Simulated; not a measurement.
## SrPb: computed DOS

```cif
data_structure
_symmetry_space_group_name_H-M 'Cmcm'
_symmetry_Int_Tables_number 63
_cell_length_a 5.0180
_cell_length_b 12.2300
_cell_length_c 4.6480
_cell_angle_alpha 90.000
_cell_angle_beta 90.000
_cell_angle_gamma 90.000
_cell_volume 285.25
loop_
_atom_site_label
_atom_site_type_symbol
_atom_site_symmetry_multiplicity
_atom_site_Wyckoff_symbol
_atom_site_fract_x
_atom_site_fract_y
_atom_site_fract_z
_atom_site_occupancy
Sr1 Sr 4 c 0.00000 0.13200 0.25000 1
Pb1 Pb 4 c 0.00000 0.42200 0.25000 1
```

The runs use the primitive cell with vectors (2.509, -6.115, 0.000), (2.509, 6.115, 0.000), (0.000, 0.000, 4.648) Å, to which the k mesh refers.

The cell is COD entry 1522514, as deposited and not checked against the literature; nothing was relaxed.

No spin–orbit coupling, which matters for the heavy atoms here.

Level of theory: DFT, PBE, all-electron LAPW, scalar-relativistic.

Sampling and basis: a Γ-centred 9×9×9 k mesh, Fermi–Dirac smearing of 0.03 eV, basis error target 1 meV/atom, no spin polarisation.

States per eV and cell, averaged over 0.4 eV, from -10.2 to 4.0 eV, with energies (bin centres) from the Fermi level; empty bins are left out. 

| E (eV) | total |
| --- | --- |
| -10.1 | 1.09 |
| -9.7 | 1.71 |
| -9.3 | 1.01 |
| -8.9 | 1.18 |
| -8.1 | 1.24 |
| -7.7 | 0.92 |
| -7.3 | 1.64 |
| -6.9 | 1.20 |
| -3.7 | 0.03 |
| -3.3 | 1.15 |
| -2.9 | 2.21 |
| -2.5 | 2.33 |
| -2.1 | 2.54 |
| -1.7 | 3.29 |
| -1.3 | 4.27 |
| -0.9 | 2.05 |
| -0.5 | 1.12 |
| -0.1 | 1.35 |
| 0.3 | 3.21 |
| 0.7 | 2.65 |
| 1.1 | 3.13 |
| 1.5 | 1.38 |
| 1.9 | 3.71 |
| 2.3 | 3.83 |
| 2.7 | 4.53 |
| 3.1 | 4.24 |
| 3.5 | 5.72 |
| 3.9 | 4.82 |

The run behind this (4 atoms in its input) took 2.9 min of wall time on one thread of Intel Xeon 6975P-C (Granite Rapids), with a peak memory of 1.4 GiB. Command: `dft run input.yaml --threads 1 --pin off --max-ram 4096MiB --backend cpu --events-out ev --progress --plain --runs-dir out`. The host was shared, and the program was a development build.
